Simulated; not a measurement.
# ZrTiN2 (P4/mmm): a series of runs

The runs below take ZrTiN2 through relaxation of cell and atoms, with LDA+U.

Everything below comes from runs of the program. Logs are shortened: lines on timing, memory, paths and dates and some standing lists are left out, and cuts for length are marked.

## (1) The crystal as given

It takes space group P4/mmm (No. 123, tetragonal). Conventional cell: a = 3.159 Å, b = 3.159 Å, c = 4.460 Å, α = 90.00°, β = 90.00°, γ = 90.00°. Around Zr (site symmetry 4/mmm) lie 6 N at 2.23 Å. Around Ti (site symmetry 4/mmm) lie 6 N at 2.23 Å. N (site symmetry 4/mmm) has 2 Ti at 2.23 Å and 4 Zr at 2.23 Å as nearest neighbours. Around N (site symmetry 4/mmm) lie 2 Zr at 2.23 Å and 4 Ti at 2.23 Å.

The cell comes from a database or a generator and needn't be the stable form of this composition.

## (2) Relaxation of cell and atoms, LDA+U

Input file input.yaml:

```yaml
crystal:
  lattice:
    - [3.158743, 0.0, 0.0]
    - [0.0, 3.158743, 0.0]
    - [0.0, 0.0, 4.459663]
  atoms:
    - { symbol: Zr, position: [0.0, 0.0, 0.0] }
    - { symbol: Ti, position: [0.5, 0.5, 0.5] }
    - { symbol: "N", position: [0.5, 0.5, 0.0] }
    - { symbol: "N", position: [0.0, 0.0, 0.5] }
hamiltonian:
  xc: lda
  pseudopotentials: { kind: paw }
  hubbard:
    sites:
      - { species: Ti, l: d, u_eff: 6.0 }
      - { species: Zr, l: d, u_eff: 6.0 }
kpoints:
  mp_grid: { grid: [6, 6, 5] }
scf:
  occupations: { method: fermi_dirac, width: 0.05 }
output:
  forces: true
  stress: true
  eigenvalues: true
relax:
  f_tol: 0.01
  max_steps: 40
  cell: { stress_tol: 0.05 }
```

Potentials or basis: built-in PAW.

Run with:

```
dft run input.yaml --threads 2 --pin off --max-ram 5632MiB --backend cpu --events-out ev --progress --plain --runs-dir out
```

Output:

```text
Warning: RAYON_NUM_THREADS=2 ignored (pool sized by the plan → 2); use --threads N
Zr: projections on atomic orbitals take those of the free atom [Ar 3d10] 4s2 4p6 4d2 5s2, of charge +0.00 (hamiltonian.pseudopotentials.projection_atoms); the dataset's partial waves leave at most 4.4e-6 of an orbital's norm unspanned inside its sphere
Ti: projections on atomic orbitals take those of the free atom [Ne] 3s2 3p6 3d2 4s2, of charge +0.00 (hamiltonian.pseudopotentials.projection_atoms); the dataset's partial waves leave at most 4.1e-7 of an orbital's norm unspanned inside its sphere
N: projections on atomic orbitals take those of the free atom [He] 2s2 2p3, of charge +0.00 (hamiltonian.pseudopotentials.projection_atoms); the dataset's partial waves leave at most 9.3e-9 of an orbital's norm unspanned inside its sphere
Engine: dft, aarch64-unknown-linux-gnu
Pseudopotentials: kind: paw
Pseudopotential: Zr, paw, valence charge 12, recommended cutoff 420 eV (normal), Zr.paw
Pseudopotential: Ti, paw, valence charge 12, recommended cutoff 420 eV (normal), Ti.paw
Pseudopotential: N, paw, valence charge 5, recommended cutoff 420 eV (normal), N.paw
Functional definition: SPW92
  exchange = slater_x
  correlation = pw_c
Crystal: 4 atoms, lattice volume = 44.497 Å³
Basis set: ecut = 420 eV, 855 PW (Γ)
Bands: 21, of which v1, the nominal top of the filled ones, is band 17 counted from 1 (16 counted from 0)
Symmetry: 16 space group operations
Space group: P4/mmm (ITA 123), of the structure as read, at distance tolerance 3.5e-5 Å
k-points: 30 of 180
Non-local potential: Zr, projectors of the file, l = 0: 3, l = 1: 2, l = 2: 2, l = 3: 2
Non-local potential: Ti, projectors of the file, l = 0: 3, l = 1: 2, l = 2: 3, l = 3: 1
Non-local potential: N, projectors of the file, l = 0: 2, l = 1: 2, l = 2: 1
PAW form: soft (Blöchl's): semilocal exchange-correlation on the pseudo side does not see the compensation charge
PAW frozen core: Zr, regenerated for the run's functional, and the local potential with it (the file was generated under x = pbe(κ = 0.804, μ = 0.2195149727645171), c = pbe(β = 0.06672455060314922))
PAW frozen core: Ti, regenerated for the run's functional, and the local potential with it (the file was generated under x = pbe(κ = 0.804, μ = 0.2195149727645171), c = pbe(β = 0.06672455060314922))
PAW frozen core: N, regenerated for the run's functional, and the local potential with it (the file was generated under x = pbe(κ = 0.804, μ = 0.2195149727645171), c = pbe(β = 0.06672455060314922))
PAW one-centre angular grid: Zr, 590 points (default); XC on 64 Gauss nodes
PAW one-centre angular grid: Ti, 590 points (default); XC on 64 Gauss nodes
PAW one-centre angular grid: N, 110 points (default); XC on 64 Gauss nodes
Initial density: superposition of atomic densities (chi_scale 0.1, normalization cell, long waves of neutral atoms under a Hubbard term (reshape's long-wave potential 0.00 eV rms, cloud 2.46 Å wide))
Initial wavefunctions: pseudopotential atomic-orbital guess
Functional: x = slater, c = lda
SCF iter   1: F=—  HF=-7272.476743 eV  |F-HF|=—  |Δ(HF+E_count)|=         —  Δρ=1.05e-1  dr2=7.05e0  ethr=3.10e-3  ⟨swp⟩=4.5  Hψ=2728  notcnv=0
preconditioner: auto → Kerker (q_TF=auto, 2.609 Å⁻¹)  [metal: Δε(μ)=0.112 eV  Ē_g=9.967 eV  σ=0.050 eV  W_gap=0.49  n_scr=14 (ndim 8)  ℏωp=23.6 eV  f_vac=0.000  D(μ)=1.35/eV (n_scr^D=6)]
SCF iter   2: F=—  HF=-7271.123070 eV  |F-HF|=—  |Δ(HF+E_count)|=    1.35e0  Δρ=3.63e-2  dr2=2.77e-1  ethr=3.10e-3  ⟨swp⟩=3.0  Hψ=1503  notcnv=0  defer=1
[... 90 lines left out ...]
basis re-selected at this cell: Δ(F+E_penalty+E_count) = +1.656e-4 eV, ΔP = -0.002 GPa vs the last step (what re-selecting the basis moved, of the pressure what is left beyond the Pulay correction that the steps carried, after the strain that the cell walked since its last selection, with what the two solves' SCF thresholds leave and, on support functions, any second-order correction that the steps lacked; it is no measure of the basis error at this ecutwfc). This SCF's stress stands 4.47e-3 GPa from its target on what of the cell is left free (relax.cell.stress_tol is 5.00e-2 GPa) and its largest allowed force component is 5.13e-30 eV/Å (relax.f_tol is 1.00e-2 eV/Å): within both
SCF converged after 6 iterations
Free energy (F): -7271.262936 eV
Harris-Foulkes:  -7271.262936 eV  (|F-HF|=1.36e-11)
Internal energy: -7271.246583 eV  (E = F + TS)
E sigma→0 (E₀):  -7271.254760 eV
Entropy (-TS):   -0.016353 eV (-4.088 meV/atom)
Fermi energy:    17.873181 eV
--- Per-component energies (eV) ---
  E_band       = -119.078885
  E_kinetic    = 875.019330
  E_local      = -1439.101899  (includes V_loc(G=0)·N_el)
  E_nonlocal   = 183.633240
  E_hartree    = 508.445571
  E_xc         = -381.490586
  E_vxc        = -471.312733  (∫ρ·V_xc dr)
  E_hubbard    = 11.566739  (on-site DFT+U / exact-exchange correction)
  E_vhub       = 7.268070  (the Hubbard potential's part of the band-sum identity)
  E_paw        = -4081.761579  (= ΣΔE_a)
  E_vpaw       = -291.476297  (= ΣTr[D̂ρ^β])
  E_aug_tail   = 0.000350  (compensation charges beyond the density's cutoff)
  E_ewald      = -2948.414188
  E_core_change = 0.856439  (= ΣΔE_core)
  E_smearing   = -0.016353  (= −TS)
  E_closure    = -0.000000  (closes the sum)
  Σ components = -7271.262936   (vs F -7271.262936, Δ=0.00e0)
--- Forces (eV/Å), atoms counted from 1 ---
  atom   1  Zr    -0.00000000     0.00000000     0.00000000
  atom   2  Ti     0.00000000     0.00000000     0.00000000
  atom   3  N     -0.00000000    -0.00000000     0.00000000
  atom   4  N      0.00000000    -0.00000000     0.00000000
  max |Σ_I F_I| component: 5.13e-30 eV/Å
--- Stress (GPa, compression-positive) ---
       -0.004470       0.000000       0.000000
        0.000000      -0.004470       0.000000
        0.000000       0.000000      -0.003810
  P = ⅓ Tr σ = -0.0043 GPa (-0.043 kbar)
--- Band table (eV; the first three rows and the last of 30) ---
  k-point 0: bands = ["-40.7891", "-32.4966", "-17.2996", "-17.2996", "-17.2803", "-10.7425", "-10.3741", "-10.3741", "1.0425", "2.4472", "12.3081", "14.2984", "14.2984", "14.9478", "15.1542", "15.1542", "15.2656", "17.3504", "17.3504", "17.7385", "18.9261"]
  k-point 1: bands = ["-40.7892", "-32.4947", "-17.2981", "-17.2981", "-17.2792", "-10.7833", "-10.3742", "-10.3742", "1.3051", "2.5228", "11.8865", "13.8646", "14.2554", "14.2554", "14.8031", "14.8031", "15.1357", "17.3985", "17.9645", "17.9645", "18.9848"]
  k-point 2: bands = ["-40.7898", "-32.4906", "-17.2957", "-17.2957", "-17.2776", "-10.8498", "-10.3743", "-10.3743", "1.8282", "2.5806", "11.4102", "12.1203", "14.2189", "14.2189", "14.3785", "14.3785", "15.6230", "16.6840", "18.8685", "18.8685", "19.0907"]
  k-point 29: bands = ["-40.7554", "-32.3598", "-17.4583", "-17.4583", "-17.2288", "-10.9989", "-10.9989", "-10.6588", "2.4490", "3.3884", "12.0553", "12.0553", "12.4208", "12.4960", "13.1662", "13.1662", "17.8067", "17.8067", "20.0900", "20.0900", "20.1224"]
Occupation matrices written to <dir>
--- Relaxed structure (6 steps of the walk, 6 accepted, 2 SCFs on fresh bases) ---
  F+E_penalty+E_count = -7271.26293632 eV   max|allowed force component| = 5.128e-30 eV/Å   (the final SCF, on the basis selected at the relaxed cell)
  cell:  # Å, volume = 43.2576 Å³
    - [3.1355663558595523, 8.5838326124316e-35, 0.0]
    - [1.71676652248632e-34, 3.1355663558595523, 0.0]
    - [0.0, 0.0, 4.399774652654055]
  atoms:
    - { symbol: Zr, position: [9.526781818289922e-37, 3.5725431818587206e-37, 0.0] }
    - { symbol: Ti, position: [0.5, 0.5, 0.5] }
    - { symbol: N, position: [0.5, 0.5, 0.0] }
    - { symbol: N, position: [-2.8580345454869765e-36, -5.954238636431201e-37, 0.5] }
```

occupation_matrices:

```text
# The occupation matrices of the corrected shells as a run of the program 0.0.0 ended. An entry of
# hamiltonian.hubbard.sites starts from them by `starting_ns: <path of this file>`, where that key's refused
# combinations let it.
# Free energy -7271.262936 eV.
# projection_atom_Zr: [Ar 3d10] 4s2 4p6 4d2 5s2
# projection_atom_Ti: [Ne] 3s2 3p6 3d2 4s2
# projection_atom_N: [He] 2s2 2p3
format: dft-occupation-matrices/1
[... 21 lines left out ...]
      - [0.0, 0.0, 0.2437133382965681, 0.0, 0.0]
      - [8.673617379884035e-19, 0.0, 0.0, 0.2827759343563244, 0.0]
      - [0.0, 0.0, 0.0, 0.0, 0.278186636834054]
  site1_d:
    matrix:
      - [0.20982171466015814, 0.0, 0.0, 8.673617379884035e-19, 0.0]
      - [0.0, 0.32813309792579337, 0.0, 0.0, 0.0]
      - [0.0, 0.0, 0.32813309792579326, 0.0, 0.0]
      - [8.673617379884035e-19, 0.0, 0.0, 0.223251741743137, 0.0]
      - [0.0, 0.0, 0.0, 0.0, 0.2157080230159396]
```

Wall time 11 s (2 threads of Arm Neoverse V2, shared host); peak memory 0.38 GiB.

Results:

```
Free energy                            : -7271.2629 eV
Relaxed volume                         : 10.81 Å³/atom
Relaxed cell                           : a = 3.136 Å, b = 3.136 Å, c = 4.400 Å, α = 90.00°, β = 90.00°, γ = 90.00°
Space group after relaxing (to 0.05 Å) : P4/mmm (No. 123)
Energy gained by relaxing              : 7.3 meV/atom
Ionic steps                            : 8
Pressure after relaxing                : 0.0 GPa
Band gap on the k mesh                 : none (metal or under the smearing width)
```

Step by step:
```
step  energy change (eV)  largest force (eV/Å)  volume (Å³)
   1              0.0000                0.0000        44.50
   2             -0.0320                0.0000        43.00
   3             -0.0327                0.0000        43.28
   4             -0.0327                0.0000        43.28
   5             -0.0328                0.0000        43.28
   6             -0.0292                0.0000        43.28
   7             -0.0293                0.0000        43.26
   8             -0.0291                0.0000        43.26
```

Final structure:
```yaml
crystal:
  lattice:
    - [3.13557, 0.00000, 0.00000]
    - [0.00000, 3.13557, 0.00000]
    - [0.00000, 0.00000, 4.39977]
  atoms:
    - { symbol: Zr, position: [0.00000, 0.00000, 0.00000] }
    - { symbol: Ti, position: [0.50000, 0.50000, 0.50000] }
    - { symbol: N, position: [0.50000, 0.50000, 0.00000] }
    - { symbol: N, position: [0.00000, 0.00000, 0.50000] }
```

Eigenvalues of the final occupation matrices:
```csv
site,spin,trace,eigenvalues
site 1,1,1.34,0.24 0.24 0.28 0.28 0.29
site 2,1,1.31,0.21 0.22 0.22 0.33 0.33
```

Caveat: the plane-wave basis is chosen anew once the cell has moved, so the energies of steps on either side of that aren't comparable; the pressure holds a Pulay correction of +0.6 GPa for the finite cutoff; U without spin polarisation on a metal has little footing; the PAW data sets come from PBE, with cores solved anew for the run's functional, which leaves a small shift of forces and pressure.

## (3) Relaxation of cell and atoms, LDA+U

Edit input.yaml of step 2 so:

```diff
@@ -15,4 +15,4 @@
     sites:
-      - { species: Ti, l: d, u_eff: 6.0 }
-      - { species: Zr, l: d, u_eff: 6.0 }
+      - { species: Ti, l: d, u_eff: 8.0 }
+      - { species: Zr, l: d, u_eff: 8.0 }
 kpoints:
@@ -25,2 +25,6 @@
   eigenvalues: true
+  write_density: true
+  write_potential: true
+  elf: true
+  volumetric_format: npy
 relax:
```

Potentials or basis: built-in PAW.

Run with:

```
dft run input.yaml --threads 2 --pin off --max-ram 5632MiB --backend cpu --events-out ev --progress --plain --runs-dir out
```

Run time: 6.8 s. Hardware: 2 threads of Arm Neoverse V2, shared host; peak memory 0.38 GiB.

Results (log left out):

* Free energy: -7267.5289 eV
* Relaxed volume: 11.07 Å³/atom
* Relaxed cell: a = 3.154 Å, b = 3.154 Å, c = 4.453 Å, α = 90.00°, β = 90.00°, γ = 90.00°
* Space group after relaxing (to 0.05 Å): P4/mmm (No. 123)
* Energy gained by relaxing: 0.2 meV/atom
* Ionic steps: 4
* Pressure after relaxing: 0.0 GPa
* Band gap on the k mesh: none (metal or under the smearing width)

The path:
| step | energy change (eV) | largest force (eV/Å) | volume (Å³) |
| --- | --- | --- | --- |
| 1 | 0.0000 | 0.0000 | 44.50 |
| 2 | -0.0015 | 0.0000 | 44.26 |
| 3 | -0.0014 | 0.0000 | 44.30 |
| 4 | -0.0008 | 0.0000 | 44.30 |

Final structure:
```cif
data_structure
_symmetry_space_group_name_H-M 'P 1'
_symmetry_Int_Tables_number 1
_cell_length_a 3.1541
_cell_length_b 3.1541
_cell_length_c 4.4530
_cell_angle_alpha 90.000
_cell_angle_beta 90.000
_cell_angle_gamma 90.000
_cell_volume 44.30
loop_
_atom_site_label
_atom_site_type_symbol
_atom_site_fract_x
_atom_site_fract_y
_atom_site_fract_z
_atom_site_occupancy
Zr1 Zr 0.00000 0.00000 0.00000 1
Ti1 Ti 0.50000 0.50000 0.50000 1
N1 N 0.50000 0.50000 0.00000 1
N2 N 0.00000 0.00000 0.50000 1
```

Levels at points of the mesh, in eV from the Fermi level:
```
             k point  band 13  band 14  band 15  band 16  band 17  band 18  band 19  band 20  band 21
  (0.00, 0.00, 0.00)    -3.53    -2.65    -2.65    -2.55    -2.19    -0.59    -0.59     1.03     1.59
 (0.00, -0.50, 0.00)    -5.60    -5.21    -4.51    -4.50     0.19     0.74     2.75     2.90     2.98
(-0.50, -0.50, 0.00)    -3.91    -3.46    -3.46    -3.03    -2.89    -2.89     2.79     2.88     3.23
```

Eigenvalues of the final occupation matrices:
```tsv
site	spin	trace	eigenvalues
site 1	1	1.27	0.23 0.23 0.25 0.27 0.28
site 2	1	1.28	0.08 0.18 0.20 0.41 0.41
```

Caveat: the plane-wave basis is chosen anew once the cell has moved, so the energies of steps on either side of that aren't comparable; the pressure holds a Pulay correction of +0.6 GPa for the finite cutoff; U without spin polarisation on a metal has little footing; the PAW data sets come from PBE, with cores solved anew for the run's functional, which leaves a small shift of forces and pressure.
